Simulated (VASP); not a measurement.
# C: how does this run end? (GW0 in imaginary time, energies updated in G on PBE)

C, Fd-3m (no. 227), 2 atoms in the cell. PBE, GW; PAW potentials C_GW (PBE set).

INCAR.step1:
```
SYSTEM = C
PREC = Accurate ; ENCUT = 500
ISMEAR = 0 ; SIGMA = 0.05
LASPH = .True. ; LREAL = .False.
GGA = PE ; ALGO = Normal
EDIFF = 1E-8 ; NELM = 150
LWAVE = .True. ; LCHARG = .False.
```

INCAR.step2, as INCAR.step1 but for:
```
- ALGO = Normal
- NELM = 150
+ ALGO = Exact
+ NELM = 1
+ ISTART = 1
+ NBANDS = 60
+ LOPTICS = .True.
```

INCAR.step3:
```
SYSTEM = C
PREC = Accurate ; ENCUT = 500
ISMEAR = 0 ; SIGMA = 0.05
LASPH = .True. ; LREAL = .False.
GGA = PE ; ALGO = EVGW0R
NBANDS = 90 ; NBANDSGW = 8
ENCUTGW = 130 ; NOMEGA = 12
PRECFOCK = Normal ; ISTART = 1
LWAVE = .False. ; LCHARG = .False.
NELMGW = 4 ; MAXMEM = 1800
LFOCKSTD = .True.
```

KPOINTS:
```
k-points
0
Gamma
  2 2 2
```

POSCAR:
```
C
1.0
    0.0000000000      1.7833700000      1.7833700000
    1.7833700000      0.0000000000      1.7833700000
    1.7833700000      1.7833700000      0.0000000000
C
2
Direct
    0.7500000000      0.7500000000      0.7500000000
    0.5000000000      0.5000000000      0.5000000000
```

Commands (each step's output is kept before the next begins):
```
cat potpaw_PBE.64/C_GW/POTCAR > POTCAR
cp INCAR.step1 INCAR
mpirun -np 4 vasp_std > vasp.out
cp INCAR.step2 INCAR
mpirun -np 4 vasp_std > vasp.out
cp INCAR.step3 INCAR
mpirun -np 4 vasp_std > vasp.out
```

## Answer

The run ends normally, but its results are wrong: correction of the gap between the band edges on the mesh 8.94 in place of 0.71 eV; quasiparticle gap at the zone centre 15.21 in place of 7.02 eV.

Cause: more bands than the orbital file holds.

Changes that mend it:
```
(step 3)
- NBANDS = 90
+ NBANDS = 60
```

The working inputs serve as the yardstick here. Their own meshes and cutoffs needn't be converged.

Timing: 3 timed runs behind this (inputs of 2 atoms) needed 48 s to 19 min of wall time each, on 4 MPI ranks of Intel Xeon Platinum 8488C (Sapphire Rapids). Of these: PBE relaxation, 19 min. The hosts were shared with other jobs, which can slow a run.
